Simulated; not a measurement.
Crystal: NbRh.

```
CELL_PARAMETERS angstrom
2.84200 0.00000 0.00000
0.00000 2.84200 0.00000
0.00000 0.00000 3.80900
ATOMIC_POSITIONS crystal
Rh 0.50000 0.50000 0.50000
Nb 0.00000 0.00000 0.00000
```

Base run:

- Program: an electronic-structure code
- Functional: r2SCAN
- Potentials or basis: all-electron LAPW, scalar-relativistic
- Cutoff: 247 eV (chosen from the basis error)
- Basis error allowed: 0.001 eV/atom
- k mesh: 9 × 9 × 7
- Occupations: fermi-dirac, width 0.05 eV
- Spin: no spin polarisation

Its results: pressure 3.7 GPa.

The run is repeated on the same cell with these changes: functional from r2SCAN to LDA. What comes out?

Pressure -6.0 GPa.

Time and hardware: of two timed runs behind this, the shorter took 19 s of wall time and the longer 24 s, on one thread of Intel Xeon Platinum 8488C (Sapphire Rapids). Shared hosts; development build.
